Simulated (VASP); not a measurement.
Set up this calculation in VASP 6.6.1, as the native input.

```
Task                   : relaxation of cell and atoms
Functional             : LDA
Potentials or basis    : VASP PAW LDA potentials, release 64 (Ga_d, As)
Cutoff                 : 520 eV
k mesh                 : 9 × 9 × 6
Occupations            : gaussian, width 0.02 eV
Spin                   : no spin polarisation
Further INCAR settings : ALGO = Normal; EDIFF = 1e-07; IBRION = 2; EDIFFG = -0.002; NSW = 80; ISIF = 3
```

The structure of GaAs lies in POSCAR:

```
GaAs                                    
1.0
    3.9540961115      0.0000000000      0.0000000000
   -1.9770480557      3.4243476880     -0.0000000000
    0.0000000000      0.0000000000      6.5199748098
  Ga              As            
     2     2
Direct
     0.3333333300000021    0.6666666699999979    0.0000386160866032
     0.6666666699999979    0.3333333300000021    0.5000386160866032
     0.3333333300000021    0.6666666699999979    0.3739613839133992
     0.6666666699999979    0.3333333300000021    0.8739613839133993
```

Measurements of this composition are mostly on another form, of space group No. 216.

These files were run (other wordings do the same):

INCAR

```
SYSTEM = GaAs
PREC = Accurate
ENCUT = 520
EDIFF = 1E-7
ISMEAR = 0
SIGMA = 0.02
LREAL = .FALSE.
LASPH = .TRUE.
NELM = 60
ALGO = Normal
ISIF = 3
LWAVE = .FALSE.
LCHARG = .FALSE.
GGA = CA
IBRION = 2
NSW = 80
EDIFFG = -0.002
```

KPOINTS

```
regular mesh
0
G
  9 9 6
  0 0 0
```

Potentials or basis: VASP PAW LDA potentials, release 64 (Ga_d, As).

Launch:

```bash
$ cat potpaw_LDA.64/Ga_d/POTCAR potpaw_LDA.64/As/POTCAR > POTCAR
$ mpirun -np 1 vasp_std > vasp.out
```

Results of the run:

```json
{
  "Relaxed volume": "22.07 Å³/atom",
  "Relaxed cell": "a = 3.954 Å, b = 3.954 Å, c = 6.520 Å, α = 90.00°, β = 90.00°, γ = 120.00°",
  "Space group after relaxing (to 0.05 Å)": "P6_3mc (No. 186)",
  "Energy gained by relaxing": "0.0 meV/atom",
  "Ionic steps": "3",
  "Pressure after relaxing": "0.0 GPa",
  "Band gap on the k mesh": "0.51 eV, direct"
}
```

Caveat: an odd mesh through Γ misses points on the zone boundary, where band edges often lie.

It took 2.8 min on 1 thread of AMD EPYC 7R43 64-Core Processor (Zen 3), on a shared host, peak memory 0.18 GiB.
